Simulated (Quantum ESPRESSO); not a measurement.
**CrBr2 under changes of volume**

One of the cells (29.557 Å³/atom); the others are scaled copies at fixed shape and fractional positions:

```
Br Cr
1.0
     3.74467   -1.83106    0.00000
     3.74467    1.83106    0.00000
    -0.72685    0.00000    6.46595
Br Cr
2 1
Cartesian
  2.0956 0.0000 4.9579
  4.6669 0.0000 1.5080
  0.0000 0.0000 0.0000
```

The cell is a database's computed one.

```yaml
Program: Quantum ESPRESSO 7.5
Functional: PBEsol
Potentials_or_basis: GBRV 1.5 PBEsol
Cutoff: 612 eV
Density_cutoff: 4898 eV
k_mesh: 8 × 8 × 4
Occupations: fermi-dirac, width 0.05 eV
Spin: collinear spin, ferromagnetic start
Starting_moments: "[0.0, 0.0, 3.0] μB"
```

| volume (Å³/atom) | energy over the lowest point (meV/atom) | pressure (GPa) | largest force (eV/Å) |
| --- | --- | --- | --- |
| 27.783 | 0.00 | 0.0 | 0.079 |
| 28.374 | 1.61 | -0.9 | 0.111 |
| 28.966 | 6.20 | -1.6 | 0.250 |
| 29.557 | 13.48 | -2.3 | 0.381 |
| 30.148 | 23.10 | -2.9 | 0.503 |
| 30.739 | 34.83 | -3.5 | 0.615 |
| 31.330 | ? | ? | ? |

Task: What does the run at 31.330 Å³/atom give?

Result: Energy over the lowest point 48.39 meV/atom; pressure -3.9 GPa; largest force 0.719 eV/Å.

Worked out: A Birch-Murnaghan fit of order 3 (a polynomial in V^(-2/3)) to the other rows has its minimum at 27.79 Å³/atom with B0 = V·E''(V) = 43 GPa and B' = 4.6 at fixed shape and positions, which overstates the stiffness. It gives 48.42 meV/atom at 31.330 Å³/atom, against the run's 48.39, and -dE/dV = -3.9 GPa, against -3.9.

Energies are extrapolated to zero smearing.

Caveats: this functional lacks dispersion, which binds the layers, so the pressure and a relaxed spacing across them are unreliable.

Time and hardware: 7 timed runs behind this (PBEsol single point; inputs of 3 atoms) took 4.9 to 6 min of wall time each (median 5.7 min), on 2 MPI ranks of Arm Neoverse N1. Launch command: `OMP_NUM_THREADS=1 mpirun -n 2 pw.x -nk 2 -in pw.in > pw.out`. The hosts were shared with other jobs.
